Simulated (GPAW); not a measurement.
A run of GPAW 26.7.0 is set up as follows.

run.py

```python
from ase import Atoms
from ase.filters import FrechetCellFilter
from ase.io import write
from ase.optimize import BFGS
from ase.units import GPa
from gpaw import GPAW, PW, setup_paths

setup_paths.insert(0, '.')

atoms = Atoms(['Mo', 'S', 'S'],
              cell=[[3.2274645616, 0.0, 0.0],
                    [-1.6137322808, 2.7950663001, 0.0],
                    [0.0, 0.0, 6.31247342]],
              scaled_positions=[[0.0, 0.0, 0.5],
                                [0.6666666667, 0.3333333333, 0.74468068],
                                [0.3333333333, 0.6666666667, 0.25531932]],
              pbc=True)

calc = GPAW(mode=PW(600),
            xc='PBEsol',
            kpts={'size': (7, 7, 3), 'gamma': True},
            occupations={'name': 'fermi-dirac', 'width': 0.05},
            nbands=25,
            convergence={'density': 1e-05, 'forces': 0.0001},
            maxiter=150,
            txt='gpaw.txt')
atoms.calc = calc
opt = BFGS(FrechetCellFilter(atoms, scalar_pressure=30 * GPa), trajectory='relax.traj', logfile='-')
done = opt.run(fmax=0.02, steps=60)
calc.write('gs.gpw')
write('result.traj', atoms)
print('Converged:', done)
print('Cell:', atoms.cell.cellpar().round(4))
print('Volume:', round(atoms.get_volume(), 4))
print(atoms.get_scaled_positions().round(5))
```

Potentials or basis: PAW data sets generated in the run's folder for this functional, pw.

Command:

```sh
$ gpaw-setup -f PBEsol Mo S
$ OMP_NUM_THREADS=1 python run.py
```

(1) Estimate the relaxed volume.

(2) Estimate the band gap on the k mesh.

(3) Estimate the relaxed cell.

(4) What does it give for the space group after relaxing (to 0.05 Å)?

## Answers

(1) 13.13 Å³/atom.

(2) none (metal or under the smearing width).

(3) a = 3.004 Å, b = 3.004 Å, c = 5.040 Å, α = 90.00°, β = 90.00°, γ = 120.00°.

(4) P-3m1 (No. 164).

Caveat: the real-space grid changes only in steps as the cell moves; the volume moved by over 15 % at a fixed basis, so the end points are rough; this functional lacks dispersion, which binds the layers, so the pressure and a relaxed spacing across them are unreliable.

The PBEsol cell relaxation behind this (3 atoms in its input) took 3.6 min on one thread of Arm Neoverse V1. The host was shared, so the time is rough.
